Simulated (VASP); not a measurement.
Input of a VASP 6.6.1 run:

The input run.py:

```python
from ase import Atoms
from ase.calculators.vasp import Vasp
from ase.dft.bandgap import bandgap

atoms = Atoms(
    ['Ba', 'O', 'O'],
    cell=[[-1.9008, 1.9008, 3.3893], [1.9008, -1.9008, 3.3893], [1.9008, 1.9008, -3.3893]],
    scaled_positions=[[0.0, 0.0, 0.0], [0.6093, 0.6093, 0.0], [0.3907, 0.3907, 0.0]],
    pbc=True,
)
calc = Vasp(
    directory='calc',
    xc='lda',
    pp='LDA',
    setups='recommended',
    prec='Accurate',
    encut=520,
    ediff=1e-07,
    ismear=0,
    sigma=0.02,
    lreal=False,
    lasph=True,
    nelm=60,
    algo='Fast',
    isif=2,
    lwave=False,
    lcharg=False,
    kpts=[10, 10, 10],
    gamma=True,
    nbands=18,
)
atoms.calc = calc

print('energy (eV):', atoms.get_potential_energy())
print('free energy (eV):', atoms.get_potential_energy(force_consistent=True))
print('forces (eV/A):')
print(atoms.get_forces())
print('stress (eV/A^3, Voigt):', atoms.get_stress())
print('Fermi level (eV):', calc.get_fermi_level())
gap, top, bottom = bandgap(calc)
print('band gap (eV):', gap, 'from (spin, k, band)', top, 'to', bottom)
```

Potentials or basis: VASP PAW LDA potentials, release 64 (Ba_sv, O).

The run is started by

```sh
$ python run.py
```

Problem. What does it give for the largest force?

Solution. 0.275 eV/Å.

Problem. What does it give for the band gap on the k mesh?

Solution. 1.93 eV, direct.

Problem. Predict the pressure.

Solution. -2.7 GPa.

Forces on the atoms (eV/Å):
```
Ba   0.000  0.000  0.000
O    0.000  0.000 -0.275
O    0.000  0.000  0.275
```

Caveat: spin-orbit coupling is left out, which moves the levels of the heavy elements. As with any semilocal functional, this LDA gap is likely too small.

Time and hardware: the LDA single point behind this (3 atoms in its input) took 2 min on one MPI rank of Intel Xeon Platinum 8488C (Sapphire Rapids). The host was shared with other jobs, which can slow a run.
